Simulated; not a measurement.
# LaP (Fm-3m): notebook

Runs on LaP. Level: PBEsol. Tasks: band structure.

Program: an electronic-structure code. These are calculated values, not measurements. Logs are shortened: lines on timing, memory, paths and dates and some standing lists are left out, and cuts for length are marked.

### 1 The crystal as given

Symmetry: Fm-3m, No. 225, cubic system. The conventional cell has a = 6.025 Å, b = 6.025 Å, c = 6.025 Å, α = 90.00°, β = 90.00°, γ = 90.00°. La (site symmetry m-3m) has 6 P at 3.01 Å as nearest neighbours. P (site symmetry m-3m) has 6 La at 3.01 Å as nearest neighbours.

### 2 Band structure, PBEsol

File input.yaml:

```yaml
crystal:
  lattice:
    - [0.0, 3.0125, 3.0125]
    - [3.0125, 0.0, 3.0125]
    - [3.0125, 3.0125, 0.0]
  atoms:
    - { symbol: La, position: [0.0, 0.0, 0.0] }
    - { symbol: P, position: [0.5, 0.5, 0.5] }
kpoints:
  mp_grid: { grid: [8, 8, 8] }
  band_path:
    path:
      - [0.0, 0.0, 0.0]
      - [0.5, 0.0, 0.5]
      - [0.5, 0.25, 0.75]
      - [0.375, 0.375, 0.75]
      - [0.0, 0.0, 0.0]
      - [0.5, 0.5, 0.5]
      - [0.625, 0.25, 0.625]
      - [0.5, 0.25, 0.75]
    npoints: 12
scf:
  occupations: { method: fermi_dirac, width: 0.05 }
hamiltonian:
  xc: pbesol
  pseudopotentials: { kind: all_electron, lapw: { basis_error: 0.001 } }
output:
  forces: true
  stress: true
  eigenvalues: true
```

Potentials or basis: all-electron LAPW, scalar-relativistic.

The run is started by

```console
$ dft run input.yaml --threads 2 --pin off --max-ram 6144MiB --backend cpu --events-out ev --progress --plain --runs-dir out
```

The program printed:

```text
Warning: RAYON_NUM_THREADS=2 ignored (pool sized by the plan → 2); use --threads N
LAPW: plane waves up to 6.315 Å⁻¹, error target 1.0e-3 eV per atom; small_component_spin mean_spin; P in spheres of 1.352 Å, 13 of its electrons in bands, Dirac shells []; La in spheres of 1.661 Å, 29 of its electrons in bands, Dirac shells [] (how accurate: hamiltonian.pseudopotentials.lapw.basis_error, Limitations)
Engine: dft, x86_64-unknown-linux-gnu
Pseudopotentials: kind: all_electron
Pseudopotential: La, LAPW, valence charge 29, lapw/all_electron/scalar/gaussian/La, Koelling and Harmon's equation, gaussian nucleus
Pseudopotential: P, LAPW, valence charge 13, lapw/all_electron/scalar/gaussian/P, Koelling and Harmon's equation, gaussian nucleus
Functional definition: PBEsol
  exchange = pbesol_x
  correlation = pbesol_c
Crystal: 2 atoms, lattice volume = 54.678 Å³
Basis set: ecut = 151.92525272393354 eV, 259 PW (Γ), exchange–correlation at level 2
Bands: 26, of which v1, the nominal top of the filled ones, is band 21 counted from 1 (20 counted from 0)
Symmetry: 48 space group operations
Space group: Fm-3m (ITA 225), of the structure as read, at distance tolerance 3.8e-5 Å
k-points: 29 of 512
Non-local potential: La, projectors of the file, none
Non-local potential: P, projectors of the file, none
Initial density: superposition of atomic densities (chi_scale 0.1, normalization cell, long waves kept (reshape's long-wave potential 0.00 eV rms))
Initial wavefunctions: plane waves of lowest kinetic energy (no species holds an atomic orbital)
Functional: x = pbesol(κ = 0.804, μ = 0.12345679012345678), c = pbesol(β = 0.046)
iter 1 solved again at ethr=2.70e-3 eV; its pass at ethr=1.00e-1 eV (dr2=1.13e0 eV) is discarded
SCF iter   1: F=—  HF=-240316.160551 eV  |F-HF|=—  |Δ(HF+E_count)|=         —  Δρ=3.03e-2  dr2=1.13e0  ethr=2.70e-3  ⟨swp⟩=2.0  Hψ=4915  notcnv=0
preconditioner: auto → none  [insulator: Δε(μ)=0.313 eV  Ē_g=11.259 eV  σ=0.050 eV  W_gap=0.92  n_scr=14 (ndim 8)  ℏωp=18.8 eV  f_vac=0.000  D(μ)=0.02/eV (n_scr^D=0)  ε∞_Penn≈3.8]
iter 2 solved again at ethr=1.92e-4 eV; its pass at ethr=2.70e-3 eV (dr2=8.08e-2 eV) is discarded
SCF iter   2: F=—  HF=-240315.937320 eV  |F-HF|=—  |Δ(HF+E_count)|=   2.23e-1  Δρ=9.75e-3  dr2=8.09e-2  ethr=1.92e-4  ⟨swp⟩=2.0  Hψ=4213  notcnv=0
SCF iter   3: F=—  HF=-240315.868354 eV  |F-HF|=—  |Δ(HF+E_count)|=   6.90e-2  Δρ=5.34e-3  dr2=2.74e-2  ethr=1.92e-4  ⟨swp⟩=3.0  Hψ=2702  notcnv=0
SCF iter   4: F=—  HF=-240315.866960 eV  |F-HF|=—  |Δ(HF+E_count)|=         —  Δρ=1.19e-3  dr2=1.03e-3  ethr=6.52e-5  ⟨swp⟩=2.0  Hψ=2415  notcnv=0
the basis was enlarged: its passes take 226.7 KiB over the memory plan, 2 of 2 planned eigensolver slots
SCF iter   5: F=—  HF=-240315.866917 eV  |F-HF|=—  |Δ(HF+E_count)|=   4.33e-5  Δρ=1.34e-4  dr2=7.50e-6  ethr=2.45e-6  ⟨swp⟩=2.1  Hψ=2469  notcnv=0
SCF iter   6: F=—  HF=-240315.866921 eV  |F-HF|=—  |Δ(HF+E_count)|=   3.69e-6  Δρ=2.18e-5  dr2=2.30e-7  ethr=1.78e-8  ⟨swp⟩=3.0  Hψ=2544  notcnv=0
SCF iter   7: F=-240315.866921 eV  HF=-240315.866921 eV  |F-HF|=9.78e-9  |Δ(HF+E_count)|=   3.29e-7  Δρ=3.33e-6  dr2=2.91e-9  ethr=5.48e-10  ⟨swp⟩=2.9  Hψ=2496  notcnv=0
SCF 1 converged in 7 iterations: F = -240315.866921 eV  dr2 = 2.91e-9
NSCF: frozen V_eff on 85 k-points
SCF converged after 7 iterations
Free energy (F): -240315.866921 eV
Harris-Foulkes:  -240315.866921 eV  (|F-HF|=9.78e-9)
Internal energy: -240315.864186 eV  (E = F + TS)
E sigma→0 (E₀):  -240315.865553 eV
Entropy (-TS):   -0.002735 eV (-1.368 meV/atom)
Fermi energy:    11.270540 eV
--- Per-component energies (eV) ---
  E_band       = -3368.509300
  E_kinetic    = 256040.336934
  E_xc         = -6076.255121
  E_electrostatic = -490279.945998  (all electrons and nuclei)
  E_smearing   = -0.002735  (= −TS)
  E_closure    = 0.000000  (closes the sum)
  E_atoms      = -240301.696602  (free atoms, spherical and without spin; not in F)
  Σ components = -240315.866921   (vs F -240315.866921, Δ=0.00e0)
  Basis errors (estimates in eV, not in F): energy 3.6e-4 per atom: plane waves 3.2e-4 (1.8e-4 summed), levels above the bands 1.1e-25, relativity 4.3e-9, radial functions 4.4e-5, core shells 1.4e-11; eigenvalues (radial functions only) 1.8e-6; not estimated: angular momenta, meshes, grids; target (lapw.basis_error) 1.0e-3; muffin-tin radii P 1.352 Å, La 1.661 Å
--- Forces (eV/Å), atoms counted from 1 ---
  atom   1  La    -0.00000000     0.00000000    -0.00000000
  atom   2  P      0.00000000     0.00000000    -0.00000000
  max |Σ_I F_I| component: 2.14e-31 eV/Å
--- Stress (GPa, compression-positive) ---
       -1.684399       0.000000       0.000000
        0.000000      -1.684399      -0.000000
        0.000000      -0.000000      -1.684399
  P = ⅓ Tr σ = -1.6844 GPa (-16.844 kbar)
--- Band table (eV; the first three rows and the last of 29) ---
  k-point 0: bands = ["-246.8717", "-180.5575", "-180.5575", "-180.5575", "-154.9313", "-105.6666", "-105.6666", "-105.6666", "-84.7113", "-84.7113", "-84.7113", "-84.6902", "-84.6902", "-20.4448", "-3.9523", "-3.9523", "-3.9523", "2.1062", "11.3690", "11.3690", "11.3690", "13.0128", "13.0128", "13.0128", "13.8874", "13.8874"]
  k-point 1: bands = ["-246.8717", "-180.5575", "-180.5575", "-180.5575", "-154.9313", "-105.6666", "-105.6666", "-105.6666", "-84.7113", "-84.7113", "-84.7113", "-84.6902", "-84.6902", "-20.4376", "-4.0684", "-3.9600", "-3.9600", "2.3177", "10.6797", "10.9374", "10.9374", "13.0157", "13.2224", "13.2224", "14.0892", "14.1105"]
  k-point 2: bands = ["-246.8717", "-180.5575", "-180.5575", "-180.5575", "-154.9313", "-105.6666", "-105.6666", "-105.6666", "-84.7113", "-84.7113", "-84.7113", "-84.6902", "-84.6902", "-20.4203", "-4.3273", "-3.9785", "-3.9785", "2.8320", "9.5038", "10.2504", "10.2504", "13.1473", "13.6618", "13.6618", "14.2595", "14.2595"]
  k-point 28: bands = ["-246.8717", "-180.5575", "-180.5575", "-180.5575", "-154.9313", "-105.6666", "-105.6666", "-105.6666", "-84.7113", "-84.7113", "-84.7112", "-84.6902", "-84.6902", "-20.3800", "-4.3110", "-4.3110", "-4.2105", "2.9019", "9.5908", "10.2781", "10.2781", "13.4624", "13.4624", "14.2382", "14.2382", "14.2960"]
```

Run time: 2.6 s. Hardware: 2 threads of Intel Xeon 6975P-C (Granite Rapids), shared host; peak memory 0.38 GiB.

Results:

| Item | Value |
| --- | --- |
| Free energy | -240315.8669 eV |
| Pressure | -1.7 GPa |
| Band gap along the path | none (metal or under the smearing width) |

Levels at the corners of the path, in eV from the Fermi level:
| point | band 19 | band 20 | band 21 | band 22 | band 23 | band 24 |
| --- | --- | --- | --- | --- | --- | --- |
| Γ | 0.10 | 0.10 | 0.10 | 1.74 | 1.74 | 1.74 |
| X | -0.89 | -0.16 | -0.11 | -0.11 | 2.90 | 2.94 |
| W | -1.68 | -0.99 | -0.99 | 2.19 | 2.19 | 2.97 |
| K | -1.62 | -0.99 | -0.92 | 1.33 | 2.81 | 2.83 |
| Γ | 0.10 | 0.10 | 0.10 | 1.74 | 1.74 | 1.74 |
| L | -3.09 | -1.68 | -1.68 | 2.46 | 2.76 | 2.76 |
| U | -1.62 | -0.99 | -0.92 | 1.33 | 2.81 | 2.83 |
| W | -1.68 | -0.99 | -0.99 | 2.19 | 2.19 | 2.97 |

Caveat: spin-orbit coupling is left out, which moves the levels of the heavy elements.

### 3 Band structure, PBEsol, spin-orbit coupling, no magnetisation

input.yaml, as its differences from that of step 2:

```diff
@@ -9,3 +9,3 @@
 kpoints:
-  mp_grid: { grid: [8, 8, 8] }
+  mp_grid: { grid: [6, 6, 6] }
   band_path:
@@ -20,3 +20,3 @@
       - [0.5, 0.25, 0.75]
-    npoints: 12
+    npoints: 6
 scf:
@@ -26,2 +26,5 @@
   pseudopotentials: { kind: all_electron, lapw: { basis_error: 0.001 } }
+magnetization:
+  noncollinear: true
+  spin_orbit: true
 output:
```

Potentials or basis: all-electron LAPW, relativistic spinors.

The run is started by

```console
$ dft run input.yaml --threads 2 --pin off --max-ram 6144MiB --backend cpu --events-out ev --progress --plain --runs-dir out
```

The program printed:

```text
Warning: RAYON_NUM_THREADS=2 ignored (pool sized by the plan → 2); use --threads N
LAPW: plane waves up to 6.327 Å⁻¹, error target 1.0e-3 eV per atom; Dirac's equation on spinors; P in spheres of 1.349 Å, 13 of its electrons in bands; La in spheres of 1.663 Å, 29 of its electrons in bands (how accurate: hamiltonian.pseudopotentials.lapw.basis_error, Limitations)
Engine: dft, x86_64-unknown-linux-gnu
Pseudopotentials: kind: all_electron
[... 57 lines left out ...]
  atom   2  P      0.00000000    -0.00000000     0.00000000
  max |Σ_I F_I| component: 1.32e-23 eV/Å
--- Stress (GPa, compression-positive) ---
       -1.664246      -0.000000      -0.000000
       -0.000000      -1.664246      -0.000000
       -0.000000      -0.000000      -1.664246
  P = ⅓ Tr σ = -1.6642 GPa (-16.642 kbar)
--- Band table (eV; the first three rows and the last of 16) ---
  k-point 0: bands = ["-246.7126", "-246.7126", "-192.4832", "-192.4832", "-175.3360", "-175.3360", "-175.3360", "-175.3360", "-154.9247", "-154.9247", "-106.2716", "-106.2716", "-105.3578", "-105.3578", "-105.3578", "-105.3578", "-86.3996", "-86.3996", "-86.3996", "-86.3996", "-83.4348", "-83.4348", "-83.4222", "-83.4222", "-83.4222", "-83.4222", "-20.4124", "-20.4124", "-5.6866", "-5.6866", "-3.1967", "-3.1967", "-3.1967", "-3.1967", "2.1094", "2.1094", "11.3098", "11.3098", "11.4064", "11.4064", "11.4064", "11.4064", "12.9812", "12.9812", "12.9812", "12.9812", "13.0709", "13.0709", "13.8981", "13.8981", "13.8981", "13.8981"]
  k-point 1: bands = ["-246.7126", "-246.7126", "-192.4832", "-192.4832", "-175.3360", "-175.3360", "-175.3360", "-175.3360", "-154.9247", "-154.9247", "-106.2716", "-106.2716", "-105.3578", "-105.3578", "-105.3578", "-105.3578", "-86.3996", "-86.3996", "-86.3996", "-86.3996", "-83.4348", "-83.4348", "-83.4222", "-83.4222", "-83.4222", "-83.4222", "-20.4001", "-20.4001", "-5.7399", "-5.7399", "-3.3558", "-3.3558", "-3.2112", "-3.2112", "2.4752", "2.4752", "10.2909", "10.2909", "10.6909", "10.6909", "10.7202", "10.7202", "13.0365", "13.0365", "13.3422", "13.3422", "13.3822", "13.3822", "14.1404", "14.1404", "14.1967", "14.1967"]
  k-point 2: bands = ["-246.7126", "-246.7126", "-192.4832", "-192.4832", "-175.3360", "-175.3360", "-175.3360", "-175.3360", "-154.9247", "-154.9247", "-106.2716", "-106.2716", "-105.3578", "-105.3578", "-105.3578", "-105.3578", "-86.3996", "-86.3996", "-86.3996", "-86.3996", "-83.4348", "-83.4348", "-83.4222", "-83.4222", "-83.4222", "-83.4222", "-20.3753", "-20.3753", "-5.8528", "-5.8528", "-3.6216", "-3.6216", "-3.2399", "-3.2399", "3.2239", "3.2239", "8.8254", "8.8254", "9.8923", "9.8923", "9.8995", "9.8995", "13.3820", "13.3820", "13.8765", "13.8765", "13.9083", "13.9083", "14.3055", "14.3055", "14.3487", "14.3487"]
  k-point 15: bands = ["-246.7126", "-246.7126", "-192.4832", "-192.4832", "-175.3360", "-175.3360", "-175.3360", "-175.3360", "-154.9247", "-154.9247", "-106.2716", "-106.2716", "-105.3578", "-105.3578", "-105.3578", "-105.3578", "-86.3996", "-86.3996", "-86.3996", "-86.3996", "-83.4348", "-83.4348", "-83.4222", "-83.4222", "-83.4222", "-83.4222", "-20.3474", "-20.3474", "-5.9247", "-5.9247", "-3.6267", "-3.6267", "-3.4988", "-3.4988", "2.7983", "2.7983", "9.9171", "9.9171", "10.2291", "10.2291", "10.4508", "10.4508", "12.6711", "12.6711", "13.9490", "13.9490", "14.1467", "14.1467", "14.3491", "14.3491", "14.3793", "14.3793"]
```

It took 11 s on 2 threads of Intel Xeon 6975P-C (Granite Rapids), shared host; peak memory 0.51 GiB.

What came out:

```yaml
Free_energy: -240431.0425 eV
Pressure: -1.7 GPa
Band_gap_along_the_path: none (metal or under the smearing width)
```

Levels at the corners of the path, in eV from the Fermi level:
```tsv
point	band 38	band 39	band 40	band 41	band 42	band 43	band 44	band 45	band 46	band 47
Γ	0.00	0.09	0.09	0.09	0.09	1.67	1.67	1.67	1.67	1.76
X	-0.97	-0.21	-0.21	-0.20	-0.20	-0.06	-0.06	2.83	2.83	2.83
W	-1.72	-1.15	-1.15	-0.92	-0.92	2.16	2.16	2.17	2.17	2.84
K	-1.67	-1.07	-1.07	-0.91	-0.91	1.30	1.30	2.75	2.75	2.77
Γ	0.00	0.09	0.09	0.09	0.09	1.67	1.67	1.67	1.67	1.76
L	-3.13	-1.72	-1.72	-1.72	-1.72	2.43	2.43	2.70	2.70	2.73
U	-1.67	-1.07	-1.07	-0.91	-0.91	1.30	1.30	2.75	2.75	2.77
W	-1.72	-1.15	-1.15	-0.92	-0.92	2.16	2.16	2.17	2.17	2.84
```

Caveat: the k mesh is thin for a metal, which can move the energy by tens of meV per atom.
